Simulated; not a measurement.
YAlGeO5: Quadrupolar parameters

The cell is a computed structure from the Materials Project (it need not be an observed phase), atoms as given.

Space group Pbam (No. 55); a = 7.3267, b = 8.4199, c = 5.6745 Å.

```
site  Wyckoff  site symmetry       x       y       z
   Y       4g            ..m  0.3573  0.3261  0.0000
  Al       4f            ..2  0.5000  0.0000  0.2496
  Ge       4h            ..m  0.1202  0.1443  0.5000
 O13       4g            ..m  0.3391  0.0532  0.0000
 O17       4h            ..m  0.3466  0.0689  0.5000
 O21       8i              1  0.1057  0.2874  0.2533
 O29       4e            ..2  0.0000  0.0000  0.2852
```

One atom of each set is listed.

Computed with an electronic-structure code: DFT, r2SCAN, plane waves and PAW, scalar-relativistic, 500 eV cutoff, Γ-centred 3×3×4 k-points, Fermi–Dirac smearing 0.02 eV.

Conventions: |V_zz| ≥ |V_yy| ≥ |V_xx|, η = (V_xx − V_yy)/V_zz, C_Q = eQV_zz/h.

²⁷Al: I = 5/2, Q = 146.6 mb; 73Ge: I = 9/2, Q = -196.0 mb; ¹⁷O: I = 5/2, Q = -25.58 mb. Q values from Pyykkö, Mol. Phys. 116, 1328 (2018).

(1) What field gradients does the calculation give at each kind of site?

Answers

(1) 

```json
{"site": "Y", "atoms": "4", "first shell": "8 O at 2.30–2.51 Å", "V_xx, V_yy, V_zz (10²¹ V/m²)": "-0.69, -5.80, 6.48", "η": "0.79", "C_Q (MHz)": "–"}
{"site": "Al", "atoms": "4", "first shell": "6 O at 1.90–1.95 Å", "V_xx, V_yy, V_zz (10²¹ V/m²)": "-0.24, -0.86, 1.09", "η": "0.57", "C_Q (MHz)": "3.88"}
{"site": "Ge", "atoms": "4", "first shell": "5 O at 1.78–1.93 Å", "V_xx, V_yy, V_zz (10²¹ V/m²)": "-1.59, -2.48, 4.07", "η": "0.22", "C_Q (MHz)": "-19.3"}
{"site": "O13", "atoms": "4", "first shell": "2 Al at 1.90 Å, 2 Y at 2.30–2.39 Å; also 2 Ge at 3.35 Å", "V_xx, V_yy, V_zz (10²¹ V/m²)": "0.054, 1.76, -1.82", "η": "0.94", "C_Q (MHz)": "1.12"}
{"site": "O17", "atoms": "4", "first shell": "1 Ge at 1.78 Å, 2 Al at 1.90 Å", "V_xx, V_yy, V_zz (10²¹ V/m²)": "-1.84, -8.14, 9.98", "η": "0.63", "C_Q (MHz)": "-6.17"}
{"site": "O21", "atoms": "8", "first shell": "1 Ge at 1.85 Å, 1 Al at 1.95 Å, 1 Y at 2.36 Å; also 1 Y at 2.51 Å", "V_xx, V_yy, V_zz (10²¹ V/m²)": "-2.81, -5.67, 8.48", "η": "0.34", "C_Q (MHz)": "-5.25"}
{"site": "O29", "atoms": "4", "first shell": "2 Ge at 1.93 Å, 2 Y at 2.42 Å", "V_xx, V_yy, V_zz (10²¹ V/m²)": "0.92, 4.18, -5.10", "η": "0.64", "C_Q (MHz)": "3.15"}
```

At O17 and O21 V_zz points along its shortest bond, to Ge (within 4°) in each case.

Y has no stable isotope with a ground-state quadrupole moment in the table, so no C_Q is given.

At this cell the r2SCAN pressure is -7 GPa, so with r2SCAN the cell would shrink if it were relaxed. The entry's cell may itself be off. The largest force is 0.4 eV/Å, so the atoms aren't at the calculated equilibrium and relaxing them would move these values. Without spin–orbit coupling (the program notes it for Y) the gradients can shift by some per cent, and by up to a factor of two, as the program warns. With these PAW files V_zz is typically within 2 to 3 % of all-electron values, but misses above 10 % occur on Al. Where η is near 1 the sign of V_zz means little.

The run behind this (32 atoms in its input) needed 2.6 min on one thread of Arm Neoverse V2. Launch command: `dft run input.yaml --threads 1 --pin off --max-ram 2560MiB --backend cpu --events-out ev --progress --plain --runs-dir out`. The host was shared, so the time is rough. The program was a development build.
